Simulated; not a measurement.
**Zr2AlC: bonding charge in real space**

Aim: see in Zr2AlC how the density differs from that of free atoms, which states sit where and how the density follows a moved atom. The geometry is as listed and is not relaxed.

Program: an electronic-structure code. Level of theory: DFT PBE, scalar-relativistic, plane waves, PAW. These are calculated values, not measurements.

## (1) The system as given

It takes space group P6_3/mmc (No. 194, hexagonal). The conventional cell has a = 3.319 Å, b = 3.319 Å, c = 14.582 Å, α = 90.00°, β = 90.00°, γ = 120.00°. Zr (site symmetry 3m) is surrounded by 3 C at 2.30 Å. Al (site symmetry -6m2) has 6 Zr at 3.06 Å and 6 Al at 3.32 Å as nearest neighbours. C (site symmetry -3m) is surrounded by 6 Zr at 2.30 Å.

As a file:

```
CELL_PARAMETERS angstrom
3.31940 0.00000 0.00000
-1.65970 2.87469 0.00000
0.00000 0.00000 14.58196
ATOMIC_POSITIONS crystal
Zr 0.33333 0.66667 0.08676
Zr 0.66667 0.33333 0.58676
Zr 0.66667 0.33333 0.91324
Zr 0.33333 0.66667 0.41324
Al 0.33333 0.66667 0.75000
Al 0.66667 0.33333 0.25000
C 0.00000 0.00000 0.00000
C 0.00000 0.00000 0.50000
```

The structure comes from the Materials Project (structure only).

## (2) Self-consistent density

The input, input.yaml:

```yaml
crystal:
  lattice:
    - [3.319403802, 0.0, 0.0]
    - [-1.659701901, 2.874688018, 0.0]
    - [0.0, 0.0, 14.58195783]
  atoms:
    - { symbol: Zr, position: [0.33333333, 0.66666667, 0.08675601] }
    - { symbol: Zr, position: [0.66666667, 0.33333333, 0.58675601] }
    - { symbol: Zr, position: [0.66666667, 0.33333333, 0.91324399] }
    - { symbol: Zr, position: [0.33333333, 0.66666667, 0.41324399] }
    - { symbol: Al, position: [0.33333333, 0.66666667, 0.75] }
    - { symbol: Al, position: [0.66666667, 0.33333333, 0.25] }
    - { symbol: C, position: [0.0, 0.0, 0.0] }
    - { symbol: C, position: [0.0, 0.0, 0.5] }
basis:
  ecutwfc: 420
  fft_grid_basis: typed
kpoints:
  mp_grid: { grid: [12, 12, 4] }
hamiltonian:
  xc: pbe
  pseudopotentials: { kind: paw }
scf:
  occupations: { method: gaussian, width: 0.05 }
output:
  forces: true
  stress: true
  eigenvalues: true
  bader: true
  write_density: true
  volumetric_format: npy
  elf: true
```

Command:

```console
> dft run input.yaml --threads 2 --pin off --max-ram 4096MiB --backend cpu --events-out ev --progress --plain --runs-dir out
```

What it wrote, cut to the lines that bear on the results:

```text
Warning: RAYON_NUM_THREADS=2 ignored (pool sized by the plan → 2); use --threads N
[...]
Pseudopotentials: kind: paw
Pseudopotential: Zr, paw, valence charge 12, recommended cutoff 420 eV (normal), Zr.paw
Pseudopotential: Al, paw, valence charge 3, recommended cutoff 420 eV (normal), Al.paw
Pseudopotential: C, paw, valence charge 4, recommended cutoff 420 eV (normal), C.paw
Functional definition: PBE
[...]
Crystal: 8 atoms, lattice volume = 139.145 Å³
Basis set: ecut = 420 eV, 2785 PW (Γ), exchange–correlation on 48×48×200 points (8 copies of the dense FFT grid, shifted against one another)
Bands: 39, of which v1, the nominal top of the filled ones, is band 31 counted from 1 (30 counted from 0)
Symmetry: 24 space group operations
Space group: P63/mmc (ITA 194), of the structure as read, at distance tolerance 5.2e-5 Å
k-points: 57 of 576
[...]
SCF iter   1: F=—  HF=-18317.645740 eV  |F-HF|=—  |Δ(HF+E_count)|=         —  Δρ=3.97e-3  dr2=4.99e-2  ethr=1.77e-3  ⟨swp⟩=6.2  Hψ=9351  notcnv=0  defer=11
[...]
SCF iter   7: F=-18317.634453 eV  HF=-18317.634453 eV  |F-HF|=3.51e-9  |Δ(HF+E_count)|=   2.15e-8  Δρ=1.96e-6  dr2=7.33e-9  ethr=1.61e-10  ⟨swp⟩=9.1  Hψ=8570  notcnv=0
[...]
SCF converged after 7 iterations
Free energy (F): -18317.634453 eV
[...]
E sigma→0 (E₀):  -18317.632660 eV
Entropy (-TS):   -0.003587 eV (-0.448 meV/atom)
Fermi energy:    11.599850 eV
[...]
--- Forces (eV/Å), atoms counted from 1 ---
  atom   1  Zr     0.00000000     0.00000000    -0.09405449
  atom   2  Zr     0.00000000    -0.00000000    -0.09405449
  atom   3  Zr    -0.00000000    -0.00000000     0.09405449
  atom   4  Zr     0.00000000     0.00000000     0.09405449
  atom   5  Al     0.00000000     0.00000000     0.00000000
  atom   6  Al     0.00000000    -0.00000000     0.00000000
  atom   7  C      0.00000000     0.00000000     0.00000000
  atom   8  C      0.00000000     0.00000000     0.00000000
[...]
--- Stress (GPa, compression-positive) ---
        0.088317       0.000000       0.000000
        0.000000       0.088317       0.000000
        0.000000       0.000000       0.235977
  P = ⅓ Tr σ = 0.1375 GPa (1.375 kbar)
--- Band table (eV; the first three rows and the last of 57) ---
[...]
--- Bader charges: 8 sites ---
  site symbol  charge [e]  shift [e]
     0     Zr      1.4539     0.0007
     1     Zr      1.4538     0.0007
     2     Zr      1.4538     0.0007
     3     Zr      1.4539     0.0007
     4     Al     -0.8221     0.0000
     5     Al     -0.8221     0.0000
     6      C     -2.0856     0.0013
     7      C     -2.0856     0.0013
  estimated error of the sums over rays = 5.8e-4 e
```

Run time: 57 s. Hardware: 2 threads of Arm Neoverse N1, shared host; peak memory 0.55 GiB.

## (3) The fields of the base run

Density in a lattice plane of the grid's cell (edges 3.32 and 14.58 Å, at 0.333 of the third edge), which holds Zr and Al.

Ten even steps from '0' (0.07 e/Å³) to '9' (3.54 e/Å³):
```
000494
000998
000020
000000
000000
000000
000020
000998
000494
010000
010000
010000
000000
000000
000000
000000
000000
010000
010000
010000
```
Columns run along the first of these edges and rows up along the second, over one cell in 6 and 20 even steps from the bottom left corner. Atoms in the plane (fractional): Zr at (0.67, 0.59), Zr at (0.67, 0.91), Al at (0.67, 0.25).

ELF in the same plane.

Ten even steps from ' ' (0.08) to '@' (0.86):
```
..**..##@@##
......@@..@@
..++..::++::
**##**--::--
**==********
**##**--::--
..++..::++::
......@@..@@
..**..##@@##
**%%**..  ..
......::==::
..--....++..
..  ..##@@##
**--**%%**%%
**==**  **  
**--**%%**%%
..  ..##@@##
..--....++..
......::==::
**%%**..  ..
```
Columns run along the first of these edges and rows up along the second, over one cell in 6 and 20 even steps from the bottom left corner. Atoms in the plane (fractional): Zr at (0.67, 0.59), Zr at (0.67, 0.91), Al at (0.67, 0.25).

Both are smooth fields of the valence electrons: close to the nuclei they are not physical.

Outside the cores ELF peaks at 0.91 beside Al, off the lines to its neighbours, 1.2 Å from Al; 0.80 in the shell around C, 0.7 Å from C.

The reference for the deformation density is the superposition of neutral spherical atoms (taken from a run stopped after its first cycle, not shown).

Deformation density: the crystal less neutral atoms. These are valence pseudo-densities (PAW): inside the atomic spheres they are not the true ones.

Deformation density in a lattice plane of the grid's cell (edges 3.32 and 14.58 Å, at 0.333 of the third edge), which holds Zr and Al.

Values in 10⁻³ e/Å³, 12 rows by 6 columns:
```
 -34.75   -1.61  -34.85  -15.84 -166.04  -15.99
   7.76   20.65    7.71  -21.78  -38.68  -21.74
 -21.10  -43.05  -21.03   13.97   24.82   13.94
   7.76   20.65    7.71  -21.78  -38.68  -21.74
 -34.75   -1.61  -34.85  -15.84 -166.04  -15.99
  48.91   74.62   48.82   -9.55  -39.07   -9.41
 -34.75  -39.26  -34.74  -11.41    3.57  -11.44
   7.76  -12.47    7.82   44.61   63.28   44.54
 -21.10    5.29  -21.19  -53.05  -38.26  -53.04
   7.76  -12.47    7.82   44.61   63.28   44.54
 -34.75  -39.26  -34.74  -11.41    3.57  -11.44
  48.91   74.62   48.82   -9.55  -39.07   -9.41
```
Columns run along the first of these edges and rows up along the second, over one cell in 6 and 12 even steps from the bottom left corner. Atoms in the plane (fractional): Zr at (0.67, 0.59), Zr at (0.67, 0.91), Al at (0.67, 0.25).

> Describe the bonding charge.

C–Zr (2.30 Å): Δρ is +0.05 e/Å³ at the midpoint. Al–Zr (3.06 Å): Δρ is +0.02 e/Å³ at the midpoint. Zr–Zr (3.17 Å): Δρ is −0.01 e/Å³ at the midpoint. Outside the cores the largest gain is 0.1 e/Å³, at the edge of the C core regions, and the largest loss 0.06 e/Å³, at the edge of the Zr core regions. In all about 0.21 e an atom is rearranged against the free atoms. Bader charges: Zr +1.45, Al −0.82 and C −2.09 e.

> Does the calculation give a gap?

It is a metal at this level of theory.

## (4) Densities by energy window

The windows are set from the levels of the base run, in eV from its Fermi level.

input.yaml: that of step 2 with these lines changed.

```diff
@@ -24,9 +24,28 @@
   occupations: { method: gaussian, width: 0.05 }
+  n_extra_bands: 8
 output:
   forces: true
-  stress: true
+  stress: false
   eigenvalues: true
-  bader: true
-  write_density: true
+  bader: false
+  write_density: false
   volumetric_format: npy
-  elf: true
+  band_densities:
+    - { e_range: [-0.25, 0.25] }
+    - { e_range: [-1.2, 0.0] }
+    - { e_range: [0.0, 1.2] }
+    - { e_range: [-6.94, -4.61] }
+    - { e_range: [-4.61, -2.31] }
+    - { e_range: [-10.31, -9.37] }
+    - { e_range: [-26.77, -25.93] }
+  dos:
+    e_range: [-30, 8]
+    de: 0.02
+    method: { smearing: { sigma: 0.03, scheme: gaussian } }
+    projected: { site_lists: { Al: [Al], C: [C], Zr: [Zr] } }
+checkpoint:
+  read: start.run
+  write: ck
+  compress: false
+  write_wavefunctions: false
+  write_every: 100000
```

Command:

```console
> dft run input.yaml --threads 2 --pin off --max-ram 4096MiB --backend cpu --events-out ev --progress --plain --runs-dir out
```

What it wrote, cut to the lines that bear on the results:

```text
Warning: RAYON_NUM_THREADS=2 ignored (pool sized by the plan → 2); use --threads N
scf.n_extra_bands = 8 over 31 filled bands (N_el = 62.0): the run solves 39 bands
[...]
[... 5 set-up lines as earlier in the session ...]
[...]
Crystal: 8 atoms, lattice volume = 139.145 Å³
Basis set: ecut = 420 eV, 2785 PW (Γ), exchange–correlation on 48×48×200 points (8 copies of the dense FFT grid, shifted against one another)
Bands: 39, of which v1, the nominal top of the filled ones, is band 31 counted from 1 (30 counted from 0)
[... 2 set-up lines as earlier in the session ...]
[...]
  atom   4  Zr     0.00000000     0.00000000     0.09406858
  atom   5  Al     0.00000000     0.00000000     0.00000000
  atom   6  Al     0.00000000    -0.00000000     0.00000000
  atom   7  C      0.00000000    -0.00000000     0.00000000
  atom   8  C      0.00000000    -0.00000000     0.00000000
[...]
--- Band table (eV; the first three rows and the last of 57) ---
[...]
--- Band densities, each state counted as filled ---
  window                                       electrons  max residual (eV)  cut levels
  e_range: [-0.25, 0.25]                        1.541667             1.3e-4           0
  e_range: [-1.2, 0]                            7.954861             3.0e-6           0
  e_range: [0, 1.2]                             3.291667             4.8e-4           0
  e_range: [-6.94, -4.61]                       2.454861             1.0e-6           0
  e_range: [-4.61, -2.31]                      11.972222             2.4e-6           0
  e_range: [-10.31, -9.37]                      4.000000             6.5e-7           0
  e_range: [-26.77, -25.93]                    24.000000             3.8e-7           0
```

Wall time 16 s (2 threads of Arm Neoverse N1, shared host); peak memory 0.54 GiB.

```
window (eV from the Fermi level)                                        what it holds  electrons a cell                        main Löwdin character
               −26.8 to −25.9 eV  a separate group of bands (semicore or deep states)             24.00                            Zr 4p (over 95 %)
                −10.3 to −9.4 eV                            a separate group of bands              4.00   C 2s (60 %), Zr 4d (20 %) and Zr 5s (15 %)
                 −6.9 to −4.6 eV         the lower third of the occupied valence band              2.46  Al 3s (40 %), Al 3p (20 %) and Zr 5s (15 %)
                 −4.6 to −2.3 eV        the middle third of the occupied valence band             11.97                 C 2p (40 %) and Zr 4d (35 %)
                  −1.2 to 0.0 eV         the filled states just under the Fermi level              7.96                Zr 4d (60 %) and Al 3p (30 %)
               −0.25 to +0.25 eV                        the states at the Fermi level              1.54                Zr 4d (75 %) and Al 3p (15 %)
                  0.0 to +1.2 eV           the empty states just over the Fermi level              3.29                Zr 4d (80 %) and Al 3p (15 %)
```

Density of the states at the Fermi level, scaled to one electron a cell, in a lattice plane of the grid's cell (edges 3.32 and 14.58 Å, at 0.333 of the third edge), which holds Zr and Al.

Values in 10⁻³ per Å³, 12 rows by 6 columns:
```
 9.65  6.26  9.67 21.19 14.55 21.19
 6.09  5.63  6.09  7.86 10.07  7.86
 5.99  4.46  5.99  7.25  7.53  7.25
 6.09  5.63  6.09  7.86 10.07  7.86
 9.65  6.26  9.67 21.19 14.55 21.19
 3.53  2.88  3.53  5.04  6.25  5.04
 9.65 12.22  9.65  6.79  6.03  6.79
 6.09  6.80  6.09  5.27  5.01  5.27
 5.99  5.14  5.99  2.42  0.87  2.43
 6.09  6.80  6.09  5.27  5.01  5.27
 9.65 12.22  9.65  6.79  6.03  6.79
 3.53  2.88  3.53  5.04  6.25  5.04
```
Columns run along the first of these edges and rows up along the second, over one cell in 6 and 12 even steps from the bottom left corner. Atoms in the plane (fractional): Zr at (0.67, 0.59), Zr at (0.67, 0.91), Al at (0.67, 0.25).

Löwdin projections on the PAW files' atomic orbitals give Zr 4d (75 %) and Al 3p (15 %). In space (atomic cells sized by Bader volumes) the density divides as Zr about 60 %, Al about 30 % and C about 10 %. 

## (5) Moving Al5 by 0.05 Å

The shift is (0.020, -0.014, 0.043) Å; all periodic copies of the atom move with it.

input.yaml: that of step 2 with these lines changed.

```diff
@@ -10,3 +10,3 @@
     - { symbol: Zr, position: [0.33333333, 0.66666667, 0.41324399] }
-    - { symbol: Al, position: [0.33333333, 0.66666667, 0.75] }
+    - { symbol: Al, position: [0.3369511627, 0.6616847807, 0.7529764081] }
     - { symbol: Al, position: [0.66666667, 0.33333333, 0.25] }
@@ -31,2 +31 @@
   volumetric_format: npy
-  elf: true
```

Command:

```console
> dft run input.yaml --threads 2 --pin off --max-ram 4096MiB --backend cpu --events-out ev --progress --plain --runs-dir out
```

What it wrote, cut to the lines that bear on the results:

```text
Warning: RAYON_NUM_THREADS=2 ignored (pool sized by the plan → 2); use --threads N
[...]
[... 5 set-up lines as earlier in the session ...]
[...]
Crystal: 8 atoms, lattice volume = 139.145 Å³
Basis set: ecut = 420 eV, 2785 PW (Γ), exchange–correlation on 48×48×200 points (8 copies of the dense FFT grid, shifted against one another)
Bands: 39, of which v1, the nominal top of the filled ones, is band 31 counted from 1 (30 counted from 0)
Symmetry: 1 space group operations
Space group: P1 (ITA 1), of the structure as read, at distance tolerance 5.2e-5 Å
k-points: 292 of 576 (time reversal used)
[...]
  atom   2  Zr     0.01703532    -0.01184416     0.03106014
  atom   3  Zr     0.02132798    -0.01482333     0.23368787
  atom   4  Zr     0.00032203    -0.00022970     0.08870238
  atom   5  Al    -0.04823943     0.03362948    -0.33106832
  atom   6  Al    -0.00008110     0.00005710     0.00726155
  atom   7  C      0.00490366    -0.00345325     0.03481973
  atom   8  C      0.00451418    -0.00317805     0.03341227
[...]
--- Stress (GPa, compression-positive) ---
        0.148136      -0.061963       0.009727
       -0.061963       0.060674      -0.006756
        0.009727      -0.006756       0.267431
  P = ⅓ Tr σ = 0.1587 GPa (1.587 kbar)
--- Band table (eV; the first three rows and the last of 292) ---
[...]
--- Bader charges: 8 sites ---
  site symbol  charge [e]  shift [e]
     0     Zr      1.4550     0.0007
     1     Zr      1.4549     0.0007
     2     Zr      1.4509     0.0007
     3     Zr      1.4528     0.0007
     4     Al     -0.8206     0.0000
     5     Al     -0.8221     0.0000
     6      C     -2.0815     0.0013
     7      C     -2.0893     0.0013
  estimated error of the sums over rays = 5.4e-4 e
```

Wall time 2.6 min (2 threads of Arm Neoverse N1, shared host); peak memory 1.2 GiB.

Change of the density less the rigid motion of the neutral atom's own density.

About 0.03 e is rearranged in the cell. The largest gain outside the cores, 0.004 e/Å³, lies at the edge of the Al core regions, and the largest loss, 0.004 e/Å³, at the edge of the Al core regions.

The force on it changes by 0.32 eV/Å along the move, against it: a stiffness of about 6.3 eV/Å² for this sublattice shift.

## (6) What came out

```
                          quantity                          value
                   gap on the mesh                   none (metal)
                          pressure                        0.1 GPa
                     Bader charges  Zr +1.45, Al -0.82, C -2.09 e
     the states at the Fermi level  Zr 4d (75 %) and Al 3p (15 %)
stiffness against the shift of Al5                      6.3 eV/Å²
```

In words: C–Zr (2.30 Å): Δρ is +0.05 e/Å³ at the midpoint. Al–Zr (3.06 Å): Δρ is +0.02 e/Å³ at the midpoint.
